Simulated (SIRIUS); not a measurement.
# Au (Im-3m) in SIRIUS: equation of state, part 3 of 3

SIRIUS 7.12.0. The steps go on from the part before.

### 5 Equation of state, PBEsol, 18.57 Å³/atom (volume scaled by 1.02)

sirius.json reads:

```json
{
  "control": {
    "processing_unit": "cpu",
    "std_evp_solver_name": "lapack",
    "gen_evp_solver_name": "lapack",
    "verbosity": 2,
    "print_forces": false,
    "ortho_rf": true,
    "use_second_variation": true,
    "rmt_max": 3.0,
    "num_bands_to_print": 24,
    "save_wf": true
  },
  "parameters": {
    "electronic_structure_method": "full_potential_lapwlo",
    "xc_functionals": ["XC_GGA_X_PBE_SOL", "XC_GGA_C_PBE_SOL"],
    "core_relativity": "dirac",
    "valence_relativity": "iora",
    "num_fv_states": 25,
    "smearing": "fermi_dirac",
    "smearing_width": 0.0018374661,
    "pw_cutoff": 20,
    "gk_cutoff": 3.52,
    "lmax_apw": 11,
    "lmax_rho": 8,
    "lmax_pot": 8,
    "num_mag_dims": 0,
    "auto_rmt": 0,
    "ngridk": [11, 11, 11],
    "shiftk": [0, 0, 0],
    "num_dft_iter": 80,
    "energy_tol": 1e-07,
    "density_tol": 1e-05,
    "use_symmetry": true
  },
  "settings": {"tol_ne": 1e-10},
  "iterative_solver": {"type": "exact"},
  "mixer": {"type": "anderson", "beta": 0.5, "max_history": 8},
  "unit_cell": {
    "lattice_vectors": [
      [-3.1525254241, 3.1525254241, 3.1525254241],
      [3.1525254241, -3.1525254241, 3.1525254241],
      [3.1525254241, 3.1525254241, -3.1525254241]
    ],
    "atom_types": ["Au"],
    "atom_files": {"Au": "Au.json"},
    "atoms": {"Au": [[0.0, 0.0, 0.0]]}
  }
}
```

Au.json reads:

```json
{
  "name": "gold",
  "symbol": "Au",
  "number": 79,
  "mass": 196.966569,
  "rmin": 1e-06,
  "rmt": 2.61,
  "nrmt": 800,
  "rinf": 13.44,
  "core": "1s2s2p3s3p3d4s4p4d",
  "valence": [
    {"basis": [{"enu": 0.07, "dme": 0, "n": 0, "auto": 0}, {"enu": 0.07, "dme": 1, "n": 0, "auto": 0}]},
    {"l": 0, "n": 1, "basis": [{"enu": 0.17, "dme": 0, "n": 0, "auto": 0}]},
    {"l": 1, "n": 2, "basis": [{"enu": 0.17, "dme": 0, "n": 0, "auto": 0}]},
    {"l": 2, "n": 3, "basis": [{"enu": 0.17, "dme": 0, "n": 0, "auto": 0}]},
    {"l": 3, "n": 4, "basis": [{"enu": 0.17, "dme": 0, "n": 0, "auto": 0}]},
    {"l": 4, "n": 5, "basis": [{"enu": 0.17, "dme": 0, "n": 0, "auto": 0}]}
  ],
  "lo": [
    {"l": 0, "basis": [{"enu": 0.17, "dme": 0, "n": 0, "auto": 0}, {"enu": 0.17, "dme": 1, "n": 0, "auto": 0}]},
    {
      "l": 0,
      "basis": [{"enu": -3.5844, "dme": 0, "n": 5, "auto": 1}, {"enu": -3.5844, "dme": 1, "n": 5, "auto": 1}]
    },
    {
      "l": 0,
      "basis": [{"enu": -3.5844, "dme": 1, "n": 5, "auto": 1}, {"enu": 0.17, "dme": 0, "n": 0, "auto": 0}]
    },
    {"l": 0, "basis": [{"enu": 0.17, "dme": 0, "n": 0, "auto": 0}, {"enu": 2.5188, "dme": 0, "n": 0, "auto": 0}]},
    {"l": 1, "basis": [{"enu": 0.17, "dme": 0, "n": 0, "auto": 0}, {"enu": 0.17, "dme": 1, "n": 0, "auto": 0}]},
    {
      "l": 1,
      "basis": [{"enu": -1.8079, "dme": 0, "n": 5, "auto": 1}, {"enu": -1.8079, "dme": 1, "n": 5, "auto": 1}]
    },
    {
      "l": 1,
      "basis": [{"enu": -1.8079, "dme": 1, "n": 5, "auto": 1}, {"enu": 0.17, "dme": 0, "n": 0, "auto": 0}]
    },
    {"l": 1, "basis": [{"enu": 0.17, "dme": 0, "n": 0, "auto": 0}, {"enu": 2.8711, "dme": 0, "n": 0, "auto": 0}]},
    {"l": 2, "basis": [{"enu": 0.17, "dme": 0, "n": 0, "auto": 0}, {"enu": 0.17, "dme": 1, "n": 0, "auto": 0}]},
    {"l": 2, "basis": [{"enu": 0.17, "dme": 1, "n": 0, "auto": 0}, {"enu": 0.17, "dme": 2, "n": 0, "auto": 0}]},
    {"l": 2, "basis": [{"enu": 0.17, "dme": 0, "n": 0, "auto": 0}, {"enu": 2.46, "dme": 0, "n": 0, "auto": 0}]},
    {"l": 3, "basis": [{"enu": 0.17, "dme": 0, "n": 0, "auto": 0}, {"enu": 0.17, "dme": 1, "n": 0, "auto": 0}]},
    {
      "l": 3,
      "basis": [{"enu": -2.6191, "dme": 0, "n": 4, "auto": 1}, {"enu": -2.6191, "dme": 1, "n": 4, "auto": 1}]
    },
    {
      "l": 3,
      "basis": [{"enu": -2.6191, "dme": 1, "n": 4, "auto": 1}, {"enu": 0.17, "dme": 0, "n": 0, "auto": 0}]
    },
    {"l": 3, "basis": [{"enu": 0.17, "dme": 0, "n": 0, "auto": 0}, {"enu": 3.5757, "dme": 0, "n": 0, "auto": 0}]},
    {"l": 4, "basis": [{"enu": 0.17, "dme": 0, "n": 0, "auto": 0}, {"enu": 0.17, "dme": 1, "n": 0, "auto": 0}]},
    {"l": 4, "basis": [{"enu": 0.17, "dme": 0, "n": 0, "auto": 0}, {"enu": 2.9885, "dme": 0, "n": 0, "auto": 0}]}
  ],
  "free_atom": [... radial grid and density of the free atom, the start of the SCF ...]
}
```

sirius_start.json reads:

```json
{
  "control": {
    "processing_unit": "cpu",
    "std_evp_solver_name": "lapack",
    "gen_evp_solver_name": "lapack",
    "verbosity": 1,
    "print_forces": false,
    "ortho_rf": true,
    "use_second_variation": true,
    "rmt_max": 3.0,
    "num_bands_to_print": 24,
    "save_wf": false
  },
  "parameters": {
    "electronic_structure_method": "full_potential_lapwlo",
    "xc_functionals": ["XC_LDA_X", "XC_LDA_C_PW"],
    "core_relativity": "dirac",
    "valence_relativity": "iora",
    "num_fv_states": 25,
    "smearing": "fermi_dirac",
    "smearing_width": 0.0055123983,
    "pw_cutoff": 20,
    "gk_cutoff": 2.82,
    "lmax_apw": 11,
    "lmax_rho": 8,
    "lmax_pot": 8,
    "num_mag_dims": 0,
    "auto_rmt": 0,
    "ngridk": [4, 4, 4],
    "shiftk": [0, 0, 0],
    "num_dft_iter": 30,
    "energy_tol": 0.01,
    "density_tol": 0.05,
    "use_symmetry": true
  },
  "settings": {"tol_ne": 1e-10},
  "iterative_solver": {"type": "exact"},
  "mixer": {"type": "anderson", "beta": 0.5, "max_history": 8},
  "unit_cell": {
    "lattice_vectors": [
      [-3.1525254241, 3.1525254241, 3.1525254241],
      [3.1525254241, -3.1525254241, 3.1525254241],
      [3.1525254241, 3.1525254241, -3.1525254241]
    ],
    "atom_types": ["Au"],
    "atom_files": {"Au": "Au.json"},
    "atoms": {"Au": [[0.0, 0.0, 0.0]]}
  }
}
```

The run is started by

```console
> OMP_NUM_THREADS=1 sirius.scf --input=sirius_start.json --output=start.json
> OMP_NUM_THREADS=1 sirius.scf --input=sirius.json --output=output.json --task=1
```

It took 46 s on 1 thread of Arm Neoverse V1, shared host; peak memory 0.35 GiB.

It converged, with:

- Free energy: -518177.0551 eV
- Band gap on the k mesh: none (metal or under the smearing width)
- All electrons inside the program's atomic spheres: Au 77.67 (radii Au 2.61 bohr)

### 6 Equation of state, PBEsol, 18.94 Å³/atom (volume scaled by 1.04)

sirius.json: that of step 5 with these lines changed.

```diff
@@ -40,5 +40,5 @@
     "lattice_vectors": [
-      [-3.1525254241, 3.1525254241, 3.1525254241],
-      [3.1525254241, -3.1525254241, 3.1525254241],
-      [3.1525254241, 3.1525254241, -3.1525254241]
+      [-3.1729969421, 3.1729969421, 3.1729969421],
+      [3.1729969421, -3.1729969421, 3.1729969421],
+      [3.1729969421, 3.1729969421, -3.1729969421]
     ],
```

Au.json reads:

```json
{
  "name": "gold",
  "symbol": "Au",
  "number": 79,
  "mass": 196.966569,
  "rmin": 1e-06,
  "rmt": 2.61,
  "nrmt": 800,
  "rinf": 13.44,
  "core": "1s2s2p3s3p3d4s4p4d",
  "valence": [
    {"basis": [{"enu": 0.06, "dme": 0, "n": 0, "auto": 0}, {"enu": 0.06, "dme": 1, "n": 0, "auto": 0}]},
    {"l": 0, "n": 1, "basis": [{"enu": 0.16, "dme": 0, "n": 0, "auto": 0}]},
    {"l": 1, "n": 2, "basis": [{"enu": 0.16, "dme": 0, "n": 0, "auto": 0}]},
    {"l": 2, "n": 3, "basis": [{"enu": 0.16, "dme": 0, "n": 0, "auto": 0}]},
    {"l": 3, "n": 4, "basis": [{"enu": 0.16, "dme": 0, "n": 0, "auto": 0}]},
    {"l": 4, "n": 5, "basis": [{"enu": 0.16, "dme": 0, "n": 0, "auto": 0}]}
  ],
  "lo": [
    {"l": 0, "basis": [{"enu": 0.16, "dme": 0, "n": 0, "auto": 0}, {"enu": 0.16, "dme": 1, "n": 0, "auto": 0}]},
    {
      "l": 0,
      "basis": [{"enu": -3.5944, "dme": 0, "n": 5, "auto": 1}, {"enu": -3.5944, "dme": 1, "n": 5, "auto": 1}]
    },
    {
      "l": 0,
      "basis": [{"enu": -3.5944, "dme": 1, "n": 5, "auto": 1}, {"enu": 0.16, "dme": 0, "n": 0, "auto": 0}]
    },
    {"l": 0, "basis": [{"enu": 0.16, "dme": 0, "n": 0, "auto": 0}, {"enu": 2.5088, "dme": 0, "n": 0, "auto": 0}]},
    {"l": 1, "basis": [{"enu": 0.16, "dme": 0, "n": 0, "auto": 0}, {"enu": 0.16, "dme": 1, "n": 0, "auto": 0}]},
    {
      "l": 1,
      "basis": [{"enu": -1.8179, "dme": 0, "n": 5, "auto": 1}, {"enu": -1.8179, "dme": 1, "n": 5, "auto": 1}]
    },
    {
      "l": 1,
      "basis": [{"enu": -1.8179, "dme": 1, "n": 5, "auto": 1}, {"enu": 0.16, "dme": 0, "n": 0, "auto": 0}]
    },
    {"l": 1, "basis": [{"enu": 0.16, "dme": 0, "n": 0, "auto": 0}, {"enu": 2.8611, "dme": 0, "n": 0, "auto": 0}]},
    {"l": 2, "basis": [{"enu": 0.16, "dme": 0, "n": 0, "auto": 0}, {"enu": 0.16, "dme": 1, "n": 0, "auto": 0}]},
    {"l": 2, "basis": [{"enu": 0.16, "dme": 1, "n": 0, "auto": 0}, {"enu": 0.16, "dme": 2, "n": 0, "auto": 0}]},
    {"l": 2, "basis": [{"enu": 0.16, "dme": 0, "n": 0, "auto": 0}, {"enu": 2.45, "dme": 0, "n": 0, "auto": 0}]},
    {"l": 3, "basis": [{"enu": 0.16, "dme": 0, "n": 0, "auto": 0}, {"enu": 0.16, "dme": 1, "n": 0, "auto": 0}]},
    {
      "l": 3,
      "basis": [{"enu": -2.6291, "dme": 0, "n": 4, "auto": 1}, {"enu": -2.6291, "dme": 1, "n": 4, "auto": 1}]
    },
    {
      "l": 3,
      "basis": [{"enu": -2.6291, "dme": 1, "n": 4, "auto": 1}, {"enu": 0.16, "dme": 0, "n": 0, "auto": 0}]
    },
    {"l": 3, "basis": [{"enu": 0.16, "dme": 0, "n": 0, "auto": 0}, {"enu": 3.5657, "dme": 0, "n": 0, "auto": 0}]},
    {"l": 4, "basis": [{"enu": 0.16, "dme": 0, "n": 0, "auto": 0}, {"enu": 0.16, "dme": 1, "n": 0, "auto": 0}]},
    {"l": 4, "basis": [{"enu": 0.16, "dme": 0, "n": 0, "auto": 0}, {"enu": 2.9785, "dme": 0, "n": 0, "auto": 0}]}
  ],
  "free_atom": [... radial grid and density of the free atom, the start of the SCF ...]
}
```

sirius_start.json: that of step 5 with these lines changed.

```diff
@@ -40,5 +40,5 @@
     "lattice_vectors": [
-      [-3.1525254241, 3.1525254241, 3.1525254241],
-      [3.1525254241, -3.1525254241, 3.1525254241],
-      [3.1525254241, 3.1525254241, -3.1525254241]
+      [-3.1729969421, 3.1729969421, 3.1729969421],
+      [3.1729969421, -3.1729969421, 3.1729969421],
+      [3.1729969421, 3.1729969421, -3.1729969421]
     ],
```

Potentials or basis: all-electron FP-LAPW, apw+lo standard.

The run is started by

```console
> OMP_NUM_THREADS=1 sirius.scf --input=sirius_start.json --output=start.json
> OMP_NUM_THREADS=1 sirius.scf --input=sirius.json --output=output.json --task=1
```

It took 46 s on 1 thread of Arm Neoverse V1, shared host; peak memory 0.35 GiB.

The run converged. Its results:

- Free energy: -518177.0278 eV
- Band gap on the k mesh: none (metal or under the smearing width)
- All electrons inside the program's atomic spheres: Au 77.65 (radii Au 2.61 bohr)

### 7 Equation of state, PBEsol, 19.30 Å³/atom (volume scaled by 1.06)

sirius.json: that of step 6 with these lines changed.

```diff
@@ -40,5 +40,5 @@
     "lattice_vectors": [
-      [-3.1729969421, 3.1729969421, 3.1729969421],
-      [3.1729969421, -3.1729969421, 3.1729969421],
-      [3.1729969421, 3.1729969421, -3.1729969421]
+      [-3.1932076586, 3.1932076586, 3.1932076586],
+      [3.1932076586, -3.1932076586, 3.1932076586],
+      [3.1932076586, 3.1932076586, -3.1932076586]
     ],
```

Au.json reads:

```json
{
  "name": "gold",
  "symbol": "Au",
  "number": 79,
  "mass": 196.966569,
  "rmin": 1e-06,
  "rmt": 2.61,
  "nrmt": 800,
  "rinf": 13.44,
  "core": "1s2s2p3s3p3d4s4p4d",
  "valence": [
    {"basis": [{"enu": 0.05, "dme": 0, "n": 0, "auto": 0}, {"enu": 0.05, "dme": 1, "n": 0, "auto": 0}]},
    {"l": 0, "n": 1, "basis": [{"enu": 0.15, "dme": 0, "n": 0, "auto": 0}]},
    {"l": 1, "n": 2, "basis": [{"enu": 0.15, "dme": 0, "n": 0, "auto": 0}]},
    {"l": 2, "n": 3, "basis": [{"enu": 0.15, "dme": 0, "n": 0, "auto": 0}]},
    {"l": 3, "n": 4, "basis": [{"enu": 0.15, "dme": 0, "n": 0, "auto": 0}]},
    {"l": 4, "n": 5, "basis": [{"enu": 0.15, "dme": 0, "n": 0, "auto": 0}]}
  ],
  "lo": [
    {"l": 0, "basis": [{"enu": 0.15, "dme": 0, "n": 0, "auto": 0}, {"enu": 0.15, "dme": 1, "n": 0, "auto": 0}]},
    {
      "l": 0,
      "basis": [{"enu": -3.6044, "dme": 0, "n": 5, "auto": 1}, {"enu": -3.6044, "dme": 1, "n": 5, "auto": 1}]
    },
    {
      "l": 0,
      "basis": [{"enu": -3.6044, "dme": 1, "n": 5, "auto": 1}, {"enu": 0.15, "dme": 0, "n": 0, "auto": 0}]
    },
    {"l": 0, "basis": [{"enu": 0.15, "dme": 0, "n": 0, "auto": 0}, {"enu": 2.4988, "dme": 0, "n": 0, "auto": 0}]},
    {"l": 1, "basis": [{"enu": 0.15, "dme": 0, "n": 0, "auto": 0}, {"enu": 0.15, "dme": 1, "n": 0, "auto": 0}]},
    {
      "l": 1,
      "basis": [{"enu": -1.8279, "dme": 0, "n": 5, "auto": 1}, {"enu": -1.8279, "dme": 1, "n": 5, "auto": 1}]
    },
    {
      "l": 1,
      "basis": [{"enu": -1.8279, "dme": 1, "n": 5, "auto": 1}, {"enu": 0.15, "dme": 0, "n": 0, "auto": 0}]
    },
    {"l": 1, "basis": [{"enu": 0.15, "dme": 0, "n": 0, "auto": 0}, {"enu": 2.8511, "dme": 0, "n": 0, "auto": 0}]},
    {"l": 2, "basis": [{"enu": 0.15, "dme": 0, "n": 0, "auto": 0}, {"enu": 0.15, "dme": 1, "n": 0, "auto": 0}]},
    {"l": 2, "basis": [{"enu": 0.15, "dme": 1, "n": 0, "auto": 0}, {"enu": 0.15, "dme": 2, "n": 0, "auto": 0}]},
    {"l": 2, "basis": [{"enu": 0.15, "dme": 0, "n": 0, "auto": 0}, {"enu": 2.44, "dme": 0, "n": 0, "auto": 0}]},
    {"l": 3, "basis": [{"enu": 0.15, "dme": 0, "n": 0, "auto": 0}, {"enu": 0.15, "dme": 1, "n": 0, "auto": 0}]},
    {
      "l": 3,
      "basis": [{"enu": -2.6391, "dme": 0, "n": 4, "auto": 1}, {"enu": -2.6391, "dme": 1, "n": 4, "auto": 1}]
    },
    {
      "l": 3,
      "basis": [{"enu": -2.6391, "dme": 1, "n": 4, "auto": 1}, {"enu": 0.15, "dme": 0, "n": 0, "auto": 0}]
    },
    {"l": 3, "basis": [{"enu": 0.15, "dme": 0, "n": 0, "auto": 0}, {"enu": 3.5557, "dme": 0, "n": 0, "auto": 0}]},
    {"l": 4, "basis": [{"enu": 0.15, "dme": 0, "n": 0, "auto": 0}, {"enu": 0.15, "dme": 1, "n": 0, "auto": 0}]},
    {"l": 4, "basis": [{"enu": 0.15, "dme": 0, "n": 0, "auto": 0}, {"enu": 2.9685, "dme": 0, "n": 0, "auto": 0}]}
  ],
  "free_atom": [... radial grid and density of the free atom, the start of the SCF ...]
}
```

sirius_start.json: that of step 6 with these lines changed.

```diff
@@ -40,5 +40,5 @@
     "lattice_vectors": [
-      [-3.1729969421, 3.1729969421, 3.1729969421],
-      [3.1729969421, -3.1729969421, 3.1729969421],
-      [3.1729969421, 3.1729969421, -3.1729969421]
+      [-3.1932076586, 3.1932076586, 3.1932076586],
+      [3.1932076586, -3.1932076586, 3.1932076586],
+      [3.1932076586, 3.1932076586, -3.1932076586]
     ],
```

The run is started by

```console
> OMP_NUM_THREADS=1 sirius.scf --input=sirius_start.json --output=start.json
> OMP_NUM_THREADS=1 sirius.scf --input=sirius.json --output=output.json --task=1
```

Wall time 47 s (1 thread of Arm Neoverse V1, shared host); peak memory 0.35 GiB.

It converged, with:

```yaml
Free_energy: -518176.9965 eV
Band_gap_on_the_k_mesh: none (metal or under the smearing width)
All_electrons_inside_the_program's_atomic_spheres: Au 77.63 (radii Au 2.61 bohr)
```

### 8 Equation of state, PBEsol

Potentials or basis: all-electron FP-LAPW, apw+lo standard.

This step only gathers the single runs of the series.

What came out:

* Equilibrium volume: 17.07 Å³/atom (rough: see the caveat)
* Bulk modulus: 167 GPa (rough)

Energy against volume, from the lowest point:
```csv
volume (Å³/atom),energy (meV/atom)
17.115,0.00
17.479,4.85
17.843,16.27
18.207,34.08
18.571,56.95
18.935,84.22
19.299,115.48
```

Caveat: the minimum lies near or beyond the end of the volumes run. The run has no spin-orbit coupling, so splittings on Au are missing.
